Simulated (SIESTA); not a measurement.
## HgTe under changes of volume

One of the cells (32.606 Å³/atom); the others are scaled copies at fixed shape and fractional positions:

```xyz
6
Lattice="4.6554 0.0000 0.0000 -2.3277 4.0317 0.0000 0.0000 0.0000 10.4232" Properties=species:S:1:pos:R:3 pbc="T T T"
Hg    3.1837    0.0000    3.4744
Hg   -1.5918    2.7571    6.9488
Hg    0.7359    1.2746    0.0000
Te    2.3949    0.0000    8.6860
Te   -1.1974    2.0740    1.7372
Te    1.1303    1.9577    5.2116
```

Measurements of this composition are mostly on another form, of space group No. 216.

- Program: SIESTA 5.4.2
- Functional: PBEsol
- Potentials or basis: PseudoDojo 0.4 standard (PBEsol files)
- Basis: DZP (energy shift 0.003 Ry; two zetas on semicore shells)
- Grid cutoff: 800 Ry
- Energy shift: 0.003 Ry
- k mesh: 5 × 5 × 2
- Occupations: fermi-dirac, width 0.05 eV
- Spin: no spin polarisation

```tsv
volume (Å³/atom)	energy over the lowest point (meV/atom)	pressure (GPa)	gap on the mesh (eV)	largest force (eV/Å)
30.650	0.33	0.6	0.76	0.888
31.302	0.00	-0.5	0.73	0.705
31.954	3.88	-1.4	0.70	0.541
32.606	11.22	-2.2	0.67	0.405
33.258	21.65	-2.9	0.65	0.261
33.911	?	?	?	?
34.563	50.70	-4.1	0.61	0.094
```

What does the run at 33.911 Å³/atom give?

Energy over the lowest point 34.94 meV/atom; pressure -3.6 GPa; gap on the mesh 0.63 eV; largest force 0.126 eV/Å.

Worked out: A Birch-Murnaghan fit of order 3 (a polynomial in V^(-2/3)) to the other rows has its minimum at 31.01 Å³/atom with B0 = V·E''(V) = 50 GPa and B' = 5.0 at fixed shape and positions, which overstates the stiffness. It gives 34.98 meV/atom at 33.911 Å³/atom, against the run's 34.94, and -dE/dV = -3.6 GPa, against -3.6. A straight line through the other rows of the gap, of slope -1.26 eV per unit of ln V, gives 0.63 eV, against the run's 0.63.

Energies are extrapolated to zero smearing.

Caveats: short orbitals over semicore shells can move pressures by several GPa; the valence orbitals were made in a potential fitted to the semicore shell under them, which widens gaps by tenths of an eV or more; spin-orbit coupling is left out, which moves the levels of the heavy elements; an odd mesh through Γ misses points on the zone boundary, where band edges often lie; the basis of atomic orbitals isn't converged, which shifts pressures, moduli and gaps.

Cost: 7 timed runs behind this (PBEsol single point; inputs of 6 atoms) needed 55 to 62 s of wall time each (median 58 s), on one thread of Arm Neoverse V2. Launch command of the longest: `siesta < HgTe.fdf > HgTe.out 2>&1`. The hosts were shared with other jobs.
